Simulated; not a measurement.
CuAu3: pressure against volume

CuAu3, Pm-3m, a = 4.048 Å. The structure is a COD entry; whether it is the stable form wasn't checked. The program: PBE, PAW, 420 eV, Γ-centred 10×10×10 mesh on 4 atoms, Gaussian smearing 0.10 eV; no spin polarisation. Symmetry fixes shape and atoms, so the cell is only scaled; pressure is positive in compression.

```
V (Å³/atom) P (GPa)
     14.594        ?
     15.091    16.93
     15.589    10.13
     16.086     4.57
     16.584    -0.02
     17.081    -3.80
     17.579    -6.89
     18.242   -10.14
```

Q: Take V0 = 16.584 Å³/atom, count pressures from its P0 = -0.02 GPa, fit the third-order Birch–Murnaghan form to the other rows, and predict the missing pressure.

A: With the Eulerian strain f = ½[(V0/V)^(2/3) − 1] and y = (P − P0)/[3f(1 + 2f)^(5/2)], the form is the line y = B0 + 1.5 B0 (B0′ − 4) f. Rows (f, y): 0.03246, 148.7; 0.02106, 144.9; 0.01027, 141.6; -0.00975, 135.8; -0.01905, 132.5; -0.03077, 128.5. Means f = 0.0007033, y = 138.67; Σ(Δf)² = 0.003004, ΣΔfΔy = 0.9453; the slope is their ratio. y = 138.4 + 314.6 f GPa, so B0 = 138.4 GPa and B0′ = 4 + 2 × (314.6)/(3 × 138.4) = 5.52. At V = 14.594, f = 0.04448, y = 152.39 and P = 25.14 GPa. The run gave 25.28 GPa, so the fit is 0.14 GPa too low, a small miss on the scale of the series.

Spin–orbit coupling is left out, which can shift energies with elements as heavy as these.

Wall time of the runs with 4 atoms in the input, where recorded: PBE single point (7 runs), 6.1 to 8.5 s each on one thread (processor not recorded); PBE cell relaxation, 25 s on 2 threads of Arm Neoverse V2. This isn't a like-for-like benchmark. Some hosts were shared, so the times are rough. The program was a development build.
